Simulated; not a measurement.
**Sb: the effect of functional**

Crystal: Sb.

```
Sb
1.0
     0.00000    2.33919    2.33919
     2.33919    0.00000    2.33919
     2.33919    2.33919    0.00000
Sb
1
Direct
  0.00000 0.00000 0.00000
```

This isn't the form of Sb at room conditions, which is rhombohedral.

The cell isn't the ideal one: volume scaled by 0.96.

Alike in all runs:

* Program: an electronic-structure code
* Task: single point
* Potentials or basis: all-electron LAPW, scalar-relativistic
* Cutoff: 162 eV (chosen from the basis error)
* Basis error allowed: 0.001 eV/atom
* k mesh: 10 × 10 × 10
* Occupations: fermi-dirac, width 0.05 eV
* Spin: no spin polarisation

```tsv
functional	pressure (GPa)
LDA	0.3
PBEsol	?
r2SCAN	3.9
```

Question: What does the run with functional PBEsol give?

Answer: Pressure 1.4 GPa.

Wall time of the runs: PBEsol single point, 2.9 s; LDA single point, 3.6 s; r2SCAN single point, 4.4 s. They ran on one thread of Arm Neoverse V1. This isn't a like-for-like benchmark. The hosts were shared, and the program was a development build.
